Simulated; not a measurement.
Runs of the program on Bi2Te2Se. The structure is trigonal, space group R-3m (No. 166). The conventional cell has a = 4.322 Å, b = 4.322 Å, c = 31.757 Å, α = 90.00°, β = 90.00°, γ = 120.00°. Bi (site symmetry 3m) is surrounded by 3 Te at 3.05 Å and 3 Se at 3.11 Å. Around Te (site symmetry 3m) lie 3 Bi at 3.05 Å. Se (site symmetry -3m) has 6 Bi at 3.11 Å as nearest neighbours. The cell is a database's computed one.

```tsv
level	cutoff (eV)	gap on the mesh (eV)	pressure (GPa)	largest force (eV/Å)
r2SCAN	190	0.73	0.1	0.06
PBE	190	0.47	0.9	0.14
BLYP	190	0.52	4.0	0.35
LDA	191	(c)	-2.6	0.13
PBEsol	190	(b)	-1.4	0.05
RPBE	190	(a)	2.3	0.18
revPBE	190	0.53	1.9	0.16
```

Alike in all rows: task band structure; potentials or basis all-electron LAPW, scalar-relativistic; no spin polarisation; cell as given; k mesh 7 × 7 × 7; smearing fermi-dirac 0.05 eV; basis error allowed 0.002 eV/atom.

Problem. Fill in the values left out.

Solution. (a) 0.55; (b) 0.41; (c) 0.37.

Caveats: spin-orbit coupling is left out, which as a rule narrows the gap of such compounds by several tenths of an eV.

A k mesh can miss the band edges, and the runs leave out spin-orbit coupling on Bi, Se, Te.

Wall-clock times with 5 atoms in the input: RPBE band structure, 12 s; revPBE band structure, 12 s; LDA band structure, 12 s; BLYP band structure, 12 s; PBEsol band structure, 12 s; PBE band structure, 13 s; r2SCAN band structure, 14 s. They ran on 4 threads of AMD EPYC 9R45 (Zen 5). This isn't a like-for-like benchmark. The hosts were shared, and the program was a development build.
